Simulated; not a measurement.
Runs of the program on CrTe2. It takes space group P-3m1 (No. 164, trigonal). Conventional cell: a = 3.863 Å, b = 3.863 Å, c = 6.200 Å, α = 90.00°, β = 90.00°, γ = 120.00°. Te (site symmetry 3m) is surrounded by 3 Cr at 2.71 Å. Cr (site symmetry -3m) has 6 Te at 2.71 Å as nearest neighbours. The cell is a database's computed one.

```tsv
level	U	hubbard projectors	double counting	gap on the mesh (eV)	pressure (GPa)	moment (μB)	largest force (eV/Å)
PBEsol+U	Cr d U = 8 eV	ortho-atomic (the default)	fll (the default)	none	5.3	3.06	(b)
PBEsol+U	Cr d U = 6 eV	ortho-atomic (the default)	fll (the default)	none	3.2	2.92	0.63
PBEsol+U	Cr d U = 2 eV	ortho-atomic (the default)	fll (the default)	none	(c)	(d)	0.01
PBEsol+U	Cr d U = 5 eV	ortho-atomic (the default)	fll (the default)	none	1.9	2.85	0.47
PBEsol+U	Cr d U = 3 eV	ortho-atomic (the default)	fll (the default)	none	-0.6	2.71	0.14
PBEsol+U	Cr d U = 1 eV	ortho-atomic (the default)	fll (the default)	none	-2.8	2.57	0.14
PBEsol	-	-	-	none	-3.8	2.52	0.24
PBEsol+U	Cr d U = 4 eV	ortho-atomic (the default)	fll (the default)	none	(a)	2.78	0.30
```

Alike in all rows: task band structure; potentials or basis built-in PAW; spin collinear, ferromagnetic start; cell as given; k mesh 8 × 8 × 5; cutoff (eV) 420; smearing fermi-dirac 0.05 eV.

Fill in the values left out.

(a) 0.7; (b) 0.95; (c) -1.7; (d) 2.63.

Caveats: spin-orbit coupling is left out, which moves the levels of the heavy elements; this functional lacks dispersion, which binds the layers, so the pressure and a relaxed spacing across them are unreliable; a cell with one magnetic atom can't hold antiferromagnetic order, which such compounds often take; the PAW data sets come from PBE, with cores solved anew for the run's functional, which leaves a small shift of forces and pressure; the magnetic or orbital state may not be the lowest (some runs); the U is typed as a test and isn't derived for this compound (some runs).

A k mesh can miss the band edges, and the runs leave out spin-orbit coupling on Te.

A gap of «none» marks a metal or a gap under the smearing width.

Wall time of the runs with 3 atoms in the input: PBEsol+U band structure (7 runs), 12 s to 2.2 min each; PBEsol band structure, 15 s. They ran on 2 threads of Arm Neoverse V2. Launch command: `dft run input.yaml --threads 2 --pin off --max-ram 5632MiB --backend cpu --events-out ev --progress --plain --runs-dir out`. This isn't a like-for-like benchmark. The hosts were shared, and the program was a development build.
